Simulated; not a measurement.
This script makes an equation of state with a fit of ScS, space group Fm-3m with the Python package of the program (0.2.0).

Script `eos_scs.py`:
```python
import warnings

import dft as az
import numpy as np
from scipy.optimize import curve_fit

XC = "pbesol"
FILLING = "Fermi-Dirac"
SIGMA = 0.01
CUTOFF_EV = 380
MESH = (10, 10, 10)

vectors0 = np.array([
    [0.0, 2.583, 2.583],
    [2.583, 0.0, 2.583],
    [2.583, 2.583, 0.0],
])
sites = [
    ("Sc", [0.5, 0.5, 0.5]),
    ("S", [0.0, 0.0, 0.0]),
]


def build(cell):
    crystal = az.Crystal(lattice=az.Lattice.of(cell))
    for symbol, position in sites:
        crystal = crystal.atom(symbol, position)
    return crystal

def vinet(v, e0, v0, b0, b1):
    eta = (v / v0) ** (1 / 3)
    return e0 + 2 * b0 * v0 / (b1 - 1) ** 2 * (2 - (5 + 3 * b1 * (eta - 1) - 3 * eta) * np.exp(-1.5 * (b1 - 1) * (eta - 1)))


def main() -> None:
    warnings.simplefilter("ignore", az.DeckWarning)

    volumes, energies, pressures = [], [], []
    for scale in np.linspace(0.88, 1.12, 7):
        cell = vectors0 * scale ** (1 / 3)
        calculation = (
            build(cell).calculation()
            .functional(XC)
            .mixing("broyden", preconditioner="kerker_dos")
            .occupations(FILLING, width=SIGMA)
            .basis(CUTOFF_EV, xc_grid=1)
            .kpoints(*MESH)
            .stress()
        )
        summary = calculation.run().report
        volumes.append(abs(np.linalg.det(cell)) / len(sites))
        energies.append(summary["free_energy_ev"] / len(sites))
        pressures.append(np.trace(summary["stress_gpa"]) / 3)
        print(f"V = {volumes[-1]:8.4f} A^3/atom  F = {energies[-1]:.5f} eV/atom  P = {pressures[-1]:8.3f} GPa")

    guess = (min(energies), volumes[int(np.argmin(energies))], 0.5, 4.5)
    (e0, v0, b0, b1), _ = curve_fit(vinet, np.array(volumes), np.array(energies), p0=guess, maxfev=20000)
    print(f"Vinet fit: V0 = {v0:.4f} A^3/atom, B0 = {160.21766 * b0:.1f} GPa, B1 = {b1:.2f}")
    print("largest residual", round(1000 * float(np.abs(vinet(np.array(volumes), e0, v0, b0, b1) - energies).max()), 3), "meV/atom")


if __name__ == "__main__":
    main()
```

Its results, one of them left out:

| V (Å³/atom) | F less the lowest row shown (meV/atom) |
| --- | --- |
| 15.165 | ? |
| 15.855 | 31.09 |
| 16.544 | 4.33 |
| 17.233 | 0.00 |
| 17.923 | 13.80 |
| 18.612 | 42.22 |
| 19.302 | 82.45 |

What is the missing energy at 15.165 Å³ an atom?

A third-order Birch-Murnaghan fit, E = E0 + (9 V0 B0 / 16) [(t - 1)³ B' + (t - 1)² (6 - 4t)] with t = (V0/V)^(2/3), through the 6 rows shown gives V0 = 17.034 Å³, B0 = 110.2 GPa, B' = 4.30 and E0 = -0.78 meV. At V = 15.165 Å³, t = 1.08054, and the fit extrapolates to 85.76 meV. The run gave 85.64 meV, a miss of 0.13 meV.

Notes:
- These settings explore the input space; cutoff and mesh may be short of convergence.
- The cutoff lies under the one recommended for these potentials.
- Spin is left out of this run.
- For a metal this k-point mesh is coarse: on a finer one energies can move by several to tens of meV an atom and pressures by half a GPa or more, differences at one mesh by less.
- Pressure is positive in compression.
- The structure is a deposited one; some such entries were measured under pressure or heat, so a shift against it needn't be the functional's error alone.
- The script silences the warnings on its input, which a real study should read.
- Finished in 12 s on 1 thread of Intel(R) Xeon(R) Processor @ 2.30GHz (shared host), peak memory 0.54 GiB.
